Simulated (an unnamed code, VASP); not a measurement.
# One calculation of GeSe, two programs

INCAR

```
AGGAC    = 1.0          
AGGAX    = 1.0          
ALDAC    = 0.0          
ALDAX    = 1.0          
ALGO     = Fast           # electronic algorithm
EDIFF    = 1E-6           # SCF threshold, eV
ENCUT    = 520            # plane-wave cutoff, eV
GGA      = B5             # functional
ISIF     = 2              # what is computed and relaxed
ISMEAR   = -1             # smearing method
LASPH    = T              # aspherical terms in the spheres
LCHARG   = F              # write CHGCAR
LREAL    = F              # projectors in reciprocal space
LWAVE    = F              # write WAVECAR
NELM     = 100            # most SCF steps
PREC     = Accurate       # precision mode
SIGMA    = 0.05           # smearing width, eV
```

File KPOINTS:

```
k-points
0
Gamma
  3 7 6
```

POSCAR

```
GeSe
1.0
   10.7900000000      0.0000000000      0.0000000000
    0.0000000000      3.8200000000      0.0000000000
    0.0000000000      0.0000000000      4.3800000000
Se Ge
4 4
Direct
    0.1480000000      0.2500000000      0.5030000000
    0.6480000000      0.2500000000      0.9970000000
    0.3520000000      0.7500000000      0.0030000000
    0.8520000000      0.7500000000      0.4970000000
    0.8790000000      0.2500000000      0.1060000000
    0.3790000000      0.2500000000      0.3940000000
    0.6210000000      0.7500000000      0.6060000000
    0.1210000000      0.7500000000      0.8940000000
```

KPOINTS_OPT

```
path GXSYGZURTZ,YT,UX,SR
20
line-mode
reciprocal
 0.0000000000  0.0000000000  0.0000000000  G
 0.0000000000  0.5000000000  0.0000000000  X

 0.0000000000  0.5000000000  0.0000000000  X
 0.0000000000  0.5000000000  0.5000000000  S

 0.0000000000  0.5000000000  0.5000000000  S
 0.0000000000  0.0000000000  0.5000000000  Y

 0.0000000000  0.0000000000  0.5000000000  Y
 0.0000000000  0.0000000000  0.0000000000  G

 0.0000000000  0.0000000000  0.0000000000  G
 0.5000000000  0.0000000000  0.0000000000  Z

 0.5000000000  0.0000000000  0.0000000000  Z
 0.5000000000  0.5000000000  0.0000000000  U

 0.5000000000  0.5000000000  0.0000000000  U
 0.5000000000  0.5000000000  0.5000000000  R

 0.5000000000  0.5000000000  0.5000000000  R
 0.5000000000  0.0000000000  0.5000000000  T

 0.5000000000  0.0000000000  0.5000000000  T
 0.5000000000  0.0000000000  0.0000000000  Z

 0.0000000000  0.0000000000  0.5000000000  Y
 0.5000000000  0.0000000000  0.5000000000  T

 0.5000000000  0.5000000000  0.0000000000  U
 0.0000000000  0.5000000000  0.0000000000  X

 0.0000000000  0.5000000000  0.5000000000  S
 0.5000000000  0.5000000000  0.5000000000  R
```

input.yaml

```yaml
crystal:
  lattice:
    - [10.79, 0.0, 0.0]
    - [0.0, 3.82, 0.0]
    - [0.0, 0.0, 4.38]
  atoms:
    - { symbol: Se, position: [0.148, 0.25, 0.503] }
    - { symbol: Se, position: [0.648, 0.25, 0.997] }
    - { symbol: Se, position: [0.352, 0.75, 0.003] }
    - { symbol: Se, position: [0.852, 0.75, 0.497] }
    - { symbol: Ge, position: [0.879, 0.25, 0.106] }
    - { symbol: Ge, position: [0.379, 0.25, 0.394] }
    - { symbol: Ge, position: [0.621, 0.75, 0.606] }
    - { symbol: Ge, position: [0.121, 0.75, 0.894] }
hamiltonian:
  xc: blyp
  pseudopotentials: { kind: paw }
kpoints:
  mp_grid: { grid: [3, 7, 6] }
  band_path:
    path:
      - [[0.0, 0.0, 0.0], [0.0, 0.5, 0.0], [0.0, 0.5, 0.5], [0.0, 0.0, 0.5], [0.0, 0.0, 0.0], [0.5, 0.0, 0.0], [0.5, 0.5, 0.0], [0.5, 0.5, 0.5], [0.5, 0.0, 0.5], [0.5, 0.0, 0.0]]
      - [[0.0, 0.0, 0.5], [0.5, 0.0, 0.5]]
      - [[0.5, 0.5, 0.0], [0.0, 0.5, 0.0]]
      - [[0.0, 0.5, 0.5], [0.5, 0.5, 0.5]]
    npoints: 10
scf:
  occupations: { method: fermi_dirac, width: 0.05 }
  n_extra_bands: 20
output:
  forces: true
  stress: true
  eigenvalues: true
  fatbands: false
  write_density: true
  write_potential: true
  elf: true
  volumetric_format: npy
```

Alike in both runs: task band structure; functional BLYP; k mesh 3 × 7 × 6; occupations fermi-dirac, width 0.05 eV; no spin polarisation.

|  | VASP | unnamed code |
| --- | --- | --- |
| version | VASP 6.6.1 | unnamed code |
| potentials or method | VASP PAW PBE potentials, release 64 (Se, Ge_d) | unnamed-code PAW |
| plane-wave cutoff (eV) | 520 | 420 |
| valence electrons in the cell | 80 | 120 |

```csv
,VASP,unnamed code,unnamed code less VASP
gap on the k mesh at the Fermi level (eV),0.73,0.75,+0.017
least direct gap on the mesh (eV),0.82,0.84,+0.017
gap along the band path (eV),0.73,0.76,+0.024
pressure (GPa),8.3,8.0,-0.26
largest component of the traceless stress (GPa),0.71,0.69,-0.028
rms of the force components (eV/Å),0.179,0.161,-0.0184
```

Atom by atom the forces differ by 0.022 eV/Å (rms over components). The two sets of potentials don't hold the same shells in valence.

Caveats: the PAW data sets were made with another functional, which shifts forces and pressure a little (VASP); the PAW data sets come from PBE, with cores solved anew for the run's functional, which leaves a small shift of forces and pressure (unnamed code).

How long it took:

|  | VASP | unnamed code |
| --- | --- | --- |
| wall time | not given | 18 s |
| run on | 1 core | 4 threads |
| processor | Intel Xeon 6975P-C (Granite Rapids) | Intel Xeon at 2.7 GHz |
| launch command | `mpirun -np 1 vasp_std > vasp.out` | `dft run input.yaml --threads 4 --pin off --max-ram 11264MiB --backend cpu --events-out ev --progress --plain --runs-dir out` |

Each run was timed once on a shared host, so it is rough. A run may also have computed things that aren't shown. The unnamed code was a development build.
